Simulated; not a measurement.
## Ga$_{2}$Cu: enthalpy against pressure

Ga$_{2}$Cu, P4/mmm, a = 2.860 Å, c = 5.845 Å. The structure is a COD entry; whether it is the stable form wasn't checked. The program: PBE, PAW, 420 eV, Γ-centred 14×14×8 mesh on 3 atoms, Gaussian smearing 0.10 eV; no spin polarisation. Cell and atoms are relaxed at each pressure, and no other structure is tried, so the rows at high pressure may lie past a change of phase. y is the enthalpy over the state at zero pressure; there V0 = 15.935 Å³/atom. The pressures are the targets, met within 0.03 GPa.

```
P (GPa) y (eV/atom)
   -3.0      -0.3048
    0.0       0.0000
    3.0       0.2931
    8.0       0.7609
   15.0       1.3825
   30.0            ?
   60.0       4.8734
```

Problem. Fit y = c1 P + c2 P² + c3 P³ to the other rows, say what c1 and c2 mean, and predict the missing value.

Solution. Least squares on the rows shown. y = 0.099420 P − 0.00054717 P² + 4.0650×10⁻⁶ P³. Since dH/dP = V, c1 is V0: 0.099420 eV/GPa × 160.2 = 15.927 Å³ against 15.935; c2 = −V0/(2B0) gives B0 = 91 GPa, where a Birch–Murnaghan fit to the volumes of the same runs (not shown) gives 76 GPa: a cubic over this range folds the higher terms into c2. Above P = −c2/(3 c3) = 45 GPa the cubic's slope, the volume, would rise with pressure, so the form fails there. At P = 30.0 the fit asked for gives 2.5999 eV/atom. The run gave 2.6256 eV/atom, so the fit is 0.0257 eV/atom too low, 0.5 % of the span of the series, against an rms of 0.0010 eV/atom on the fitted rows. With a term in P⁴ added, a fit to the same known rows predicts 2.6380 eV/atom, a smaller miss on the other side.

The mesh isn't the same in all rows (14×14×8, 16×16×8).

Cost: 7 of the runs behind this (inputs of 3 atoms) needed 37 s to 2.5 min of wall time each (median 1.8 min), on one thread of Intel Xeon Platinum 8488C (Sapphire Rapids), where recorded. For example: PBE cell relaxation, 37 s. Some hosts were shared, so the times are rough. The program was a development build.
